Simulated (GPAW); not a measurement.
Runs of GPAW 26.7.0 on AlN. It takes space group P6_3mc (No. 186, hexagonal). Conventional cell: a = 3.113 Å, b = 3.113 Å, c = 4.981 Å, α = 90.00°, β = 90.00°, γ = 120.00°. Al (site symmetry 3m) has 4 N at 1.89 Å as nearest neighbours. Around N (site symmetry 3m) lie 4 Al at 1.89 Å. 

```csv
task,level,potentials or basis,cell,k mesh,cutoff (eV),optimizer,fmax,max steps,band path,band points,grid spacing,gap on the mesh (eV),pressure (GPa),relaxed volume (Å³/atom),largest force (eV/Å)
relaxation of cell and atoms,BP86,"PAW data sets generated in the run's folder for this functional, pw",relaxed,7 × 7 × 4,800,LBFGS,0.01 eV/Å,40,-,-,-,4.08,0.0,10.70,0.01
relaxation of cell and atoms,PBE+D4,"GPAW PAW data sets (gpaw-data 1.2.1), pw",relaxed,7 × 7 × 4,800,BFGS,0.02 eV/Å,100,-,-,-,(b),-0.1,(a),-
band structure,PBE,"GPAW PAW data sets (gpaw-data 1.2.1), lcao:dzp",as given,7 × 7 × 4,-,-,-,-,"GMKGALHA,LM,KH",80,0.2 Å,4.17,-,-,-
one-shot levels of the hybrid HSE06,PBE,"GPAW PAW data sets (gpaw-data 1.2.1), pw",as given,6 × 6 × 4,600,-,-,-,-,-,-,4.20,-1.6,-,0.13
relaxation of cell and atoms,rSCAN,"GPAW PAW data sets (gpaw-data 1.2.1), pw",relaxed,7 × 7 × 4,800,FIRE,0.02 eV/Å,60,-,-,-,4.96,-0.2,10.39,0.02
```

Alike in all rows: no spin polarisation; smearing fermi-dirac 0.05 eV.

Task: Fill in the values left out.

Result: (a) 10.45; (b) 4.21.

Caveats: the real-space grid changes only in steps as the cell moves (some runs); the real-space grid adds noise to forces (some runs); the forces don't sum to zero, a sign of grid noise (some runs); the basis of atomic orbitals isn't converged, which shifts pressures, moduli and gaps (some runs); the cutoff is short for stress and forces, so pressures can be off by a GPa or more (some runs); energy and the plain gap are those of the semilocal run (some runs); the hybrids' values are one shot on its orbitals and mesh (some runs).

Time and hardware: 5 timed runs behind this (inputs of 4 atoms) needed 53 s to 11 min of wall time each (median 2.1 min), on one thread of various AMD EPYC and Intel Xeon processors. For example: PBE+D4 cell relaxation, 53 s; BP86 cell relaxation, 53 s; PBE band structure, 2.1 min; rSCAN cell relaxation, 9 min. The times give a sense of scale, and aren't a controlled comparison. The hosts were shared with other jobs, which can slow a run.
